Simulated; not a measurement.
**Bi2Pd (C2/m): other levels of theory at one geometry**

Aim: keep the cell of Bi2Pd (C2/m) fixed and change the level of theory, to see how the gap and the pressure move.

Program: an electronic-structure code. Level of theory: DFT at several levels, plane waves, PAW. These are calculated values, not measurements.

1 further run of the same task is left out (it didn't finish). Runs told in other sessions of the task aren't counted.

## (1) The starting structure

The structure is monoclinic, space group C2/m (No. 12). Conventional cell: a = 12.931 Å, b = 4.332 Å, c = 5.765 Å, α = 90.00°, β = 103.32°, γ = 90.00°. Around Bi (site symmetry m) lie 4 Pd at 2.88 to 3.09 Å. Bi (site symmetry m) is surrounded by 3 Pd at 2.88 to 2.99 Å. Around Pd (site symmetry m) lie 2 Pd at 2.88 Å and 7 Bi at 2.88 to 3.09 Å.

Structure file:

```
Bi Pd
1.0
     6.46546   -2.16610   -0.04356
     6.46546    2.16610   -0.04356
    -1.29015    0.00000    5.61847
Bi Pd
4 2
Direct
  0.15919 0.15919 0.31568
  0.84081 0.84081 0.68432
  0.57304 0.57304 0.79394
  0.42696 0.42696 0.20606
  0.22333 0.22333 0.83209
  0.77667 0.77667 0.16791
```

An earlier run at PBE left this cell at 26.188 Å³/atom and -0.01 GPa (8×8×6 mesh), no gap.

Levels to run: PBE+SOC; r²SCAN; PBEsol; LDA; HSE06. Hardware: 4 threads of AMD EPYC 7R43 (Zen 3), shared host.

## (2) PBE+SOC

File input.yaml:

```yaml
crystal:
  lattice:
    - [6.4654562382, -2.1661023962, -0.043564818]
    - [6.4654562382, 2.1661023962, -0.043564818]
    - [-1.2901527564, 0.0, 5.6184686208]
  atoms:
    - { symbol: Bi, position: [0.159187777, 0.159187777, 0.3156806203] }
    - { symbol: Bi, position: [0.840812223, 0.840812223, 0.6843193797] }
    - { symbol: Bi, position: [0.5730361018, 0.5730361018, 0.7939420359] }
    - { symbol: Bi, position: [0.4269638982, 0.4269638982, 0.2060579641] }
    - { symbol: Pd, position: [0.223334527, 0.223334527, 0.8320856339] }
    - { symbol: Pd, position: [0.776665473, 0.776665473, 0.1679143661] }
basis:
  ecutwfc: 420
  ecutrho_ratio: 4
kpoints:
  mp_grid: { grid: [8, 8, 6] }
hamiltonian:
  xc: pbe
scf:
  occupations: { method: gaussian, width: 0.05 }
output:
  forces: true
  stress: true
  eigenvalues: true
  populations: true
  dos: { projected: true, de: 0.02 }
  write_density: true
  write_potential: true
  elf: true
  volumetric_format: npy
magnetization:
  noncollinear: true
  spin_orbit: true
```

Launch:

```bash
$ dft run input.yaml --threads 4 --pin off --max-ram 7168MiB --backend cpu --events-out ev --progress --plain --runs-dir out
```

Further steps of the session: r²SCAN; PBEsol; LDA; HSE06.

What does the calculation give? Wanted: for each run, pressure.

The runs gave:

| level | mesh | gap on the mesh (eV) | pressure (GPa) | time |
| --- | --- | --- | --- | --- |
| PBE | 8×8×6 | metal | 0.0 | 1.8 min* |
| LDA | 8×8×6 | metal | -6.0 | 18 s |
| PBEsol | 8×8×6 | metal | -3.9 | 18 s |
| PBE+SOC | 8×8×6 | metal | 0.9 | 2.8 min* |
| r²SCAN | 8×8×6 | metal | -1.8 | 46 s |
| HSE06 | 6×6×4 | metal | -2.9 | 5.6 min |

Times are on 4 threads of AMD EPYC 7R43 (Zen 3), shared host. * Includes bands or densities of states.

The pressure runs from -6.0 GPa (LDA) to 0.9 GPa (PBE+SOC); a negative pressure means that level wants a smaller cell, a positive one a larger cell. Every level gives a metal. Total energies of different levels have different zeros and can't be compared. Hybrids use a coarser mesh.

**Sources of the measured values.**

α-PdBi₂ (monoclinic, C2/m): thermal, superconducting and photoemission data

Heat capacity of melt-grown single crystals, with superconductivity suppressed by a field of 80 mT, gives a Sommerfeld coefficient of 3.6 ± 0.1 mJ/(mol K²) [1]. The T³ term of the same data gives a Debye temperature of 190 ± 1 K [1], which reflects the long-wavelength acoustic modes and not the whole phonon spectrum. The Sommerfeld coefficient includes the electron-phonon mass enhancement, so a bare band-structure value should be lower, by a factor of roughly 1.5.

At the zone centre, ARPES places a Dirac point 1.26 eV below the Fermi level, a result quoted from earlier work [1].

The superconducting transition temperatures differ. Earlier work is quoted for 1.7 K in zero field [1], while resistivity of a flux-grown crystal shows the transition at 1.3 K [2]. An isotropic s-wave fit to the superfluid density from muon spin rotation gives 1.27 ± 0.03 K, but in an applied field of 10 mT [1], which lowers the transition.

The least direct value is the electron-phonon coupling, 0.54 ± 0.02, obtained through McMillan theory [1]. It depends on the Coulomb pseudopotential: a change of 0.03 in that parameter shifts the coupling by roughly 0.06, more than the quoted uncertainty.

Sources

[1] "Unconventional pressure dependence of the superfluid density in the nodeless topological superconductor $\alpha$-PdBi$_2$" (2022, arXiv:2202.10859)
[2] "Topological $R$PdBi half-Heusler semimetals: a new family of non-centrosymmetric magnetic superconductors" (2015, arXiv:1501.04096)
